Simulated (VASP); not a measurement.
# Te2Pd (Merenskyite): relaxation of cell and atoms with PBE+D3(BJ)

Te2Pd (Merenskyite):

```xyz
3
Lattice="4.0460 0.0000 0.0000 -2.0230 3.5040 0.0000 0.0000 0.0000 5.0323" Properties=species:S:1:pos:R:3 pbc="T T T"
Te    0.0000    2.3360    1.3724
Te    2.0230    1.1680    3.6599
Pd    0.0000    0.0000    0.0000
```

| Quantity | Value |
| --- | --- |
| Program | VASP 6.6.1 |
| Task | relaxation of cell and atoms |
| Functional | PBE |
| Dispersion | D3(BJ) |
| Potentials or basis | VASP PAW PBE potentials, release 64 (Te, Pd) |
| Cutoff | 600 eV |
| k mesh | 12 × 12 × 7 |
| Occupations | methfessel-paxton, width 0.1 eV |
| Spin | no spin polarisation |
| Further INCAR settings | ALGO = Normal; EDIFF = 1e-07; IBRION = 2; EDIFFG = -0.005; NSW = 90; ISIF = 3 |

* Relaxed volume: 23.81 Å³/atom
* Relaxed cell: a = 4.048 Å, b = 4.048 Å, c = 5.035 Å, α = 90.00°, β = 90.00°, γ = 120.00°
* Space group after relaxing (to 0.05 Å): P-3m1 (No. 164)
* Energy gained by relaxing: 0.0 meV/atom
* Ionic steps: 6
* Pressure after relaxing: 0.0 GPa
* Largest force after relaxing: 0.005 eV/Å
* Band gap on the k mesh: none (metal or under the smearing width)
* Dispersion energy per atom: -0.545 eV

Forces in eV/Å, atoms in the order of the input:
```
Te   0.000  0.000 -0.005
Te   0.000  0.000  0.005
Pd   0.000  0.000  0.000
```

Final structure:
```
CELL_PARAMETERS angstrom
4.04774 0.00000 0.00000
-2.02387 3.50544 0.00000
0.00000 0.00000 5.03482
ATOMIC_POSITIONS crystal
Te 0.33333 0.66667 0.27243
Te 0.66667 0.33333 0.72757
Pd 0.00000 0.00000 0.00000
```

Levels at points of the mesh, in eV from the Fermi level:
| k point | band 8 | band 9 | band 10 | band 11 | band 12 | band 13 | band 14 | band 15 |
| --- | --- | --- | --- | --- | --- | --- | --- | --- |
| (0.00, 0.00, 0.00) | -2.32 | -0.05 | -0.05 | 0.49 | 0.49 | 1.87 | 3.10 | 5.21 |
| (0.50, 0.00, 0.00) | -3.11 | -3.03 | -2.71 | -2.33 | -0.02 | 2.49 | 3.99 | 6.00 |

It took 3 min on 1 thread of Intel(R) Xeon(R) 6975P-C (Granite Rapids), with other jobs on the host, peak memory 0.32 GiB.

Caveat: pairwise dispersion overbinds metals, which lowers pressure and volume. The run has no spin-orbit coupling, so splittings on Te are missing.
